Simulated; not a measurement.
Input and command of a calculation (plane waves; scalar-relativistic PAW potentials unless the input names others):

```yaml
crystal:
  lattice:
    - [1.2147975457, -3.9598457492, 0.0]
    - [1.2147975457, 3.9598457492, 0.0]
    - [0.0, 0.0, 2.7453218758]
  atoms:
    - { symbol: Cu, position: [0.1338530444, 0.8661469556, 0.25] }
    - { symbol: Cu, position: [0.8661469556, 0.1338530444, 0.75] }
basis:
  ecutwfc: 420
  ecutrho_ratio: 0
kpoints:
  mp_grid: { grid: [26, 26, 24] }
hamiltonian:
  xc: pbesol
scf:
  occupations: { method: gaussian, width: 0.15 }
  max_iter: 100
output:
  forces: true
  eigenvalues: true
  stress: true
```

```bash
dft run input.yaml --threads 1 --pin off --max-ram 2560MiB --backend cpu --events-out ev --progress --plain --runs-dir out
```

Task: What is wrong with this input?

Result: The program refuses it, because of a density cutoff too low for products of the waves, which reach up to 4 times the waves' cutoff (basis.ecutrho_ratio: not typed → 0). Without that key it is accepted.

Abridged log:
```
Error: invalid value for `basis.ecutrho_ratio`: must be in [1, 1024]; got 0
```